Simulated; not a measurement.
**Forms of ZrO2: one energy to predict**

Computed with DFT PBE, scalar-relativistic, plane waves, PAW. Settings: cutoff 420 eV, Γ-centred meshes spaced at most about 0.3 Å⁻¹ (2π included), Gaussian smearing. No spin polarisation.

All energies are static (0 K, no zero-point motion). Rows are sorted by volume; energies count from the lowest form computed. Coordination counts O atoms around Zr (those within 1.25 times the shortest such distance or 1.15 times the sum of covalent radii; a plus sign parts nearer from farther groups). The table shows 6 of 20 forms computed.

| row | form | source | atoms | coordination | V (Å³/atom) | gap on mesh (eV) | ΔE (meV/atom) |
| --- | --- | --- | --- | --- | --- | --- | --- |
| 1 | Pbca | Materials Project | 24 | Zr 7 | 11.5 | 3.72 | 23 |
| 2 | tetragonal zirconia type, P4_2/nmc | COD | 6 | Zr 4+4 | 11.5 | 4.06 | 37 |
| 3 | P2_1/c | COD | 12 | Zr 7 | 12.0 | 3.65 | 0 |
| 4 | anatase type, I4_1/amd | Materials Project | 6 | Zr 6 | 14.6 | 3.91 | 8 |
| 5 | beta-cristobalite type, Fd-3m | invented | 6 | Zr 4 | 31.2 | 4.70 | ? |
| 6 | P4_2/mmc | invented | 12 | Zr 4 | 31.3 | 1.97 | 634 |

The cell of row 5:

```yaml
crystal:
  lattice:
    - [0.00000, 4.54054, 4.54054]
    - [4.54054, 0.00000, 4.54054]
    - [4.54054, 4.54054, 0.00000]
  atoms:
    - { symbol: Zr, position: [0.00000, 0.00000, 0.00000] }
    - { symbol: Zr, position: [0.25000, 0.25000, 0.25000] }
    - { symbol: O, position: [0.12500, 0.62500, 0.12500] }
    - { symbol: O, position: [0.12500, 0.12500, 0.12500] }
    - { symbol: O, position: [0.62500, 0.12500, 0.12500] }
    - { symbol: O, position: [0.12500, 0.12500, 0.62500] }
```

Question: Estimate the missing energy, and say where the row ranks.

Answer: 233 meV/atom, which puts it above row 2 and below row 6. Counting O atoms around Zr, row 5 has Zr 4 and the lowest form (row 3) has Zr 7.

The lowest form is a structure that the Crystallography Open Database (COD) lists.

Kohn–Sham gaps at this level usually fall short of measured ones. Cells relaxed within their symmetry can be saddle points. Some types were kept out of the candidates beforehand, so the set may lack a known form.
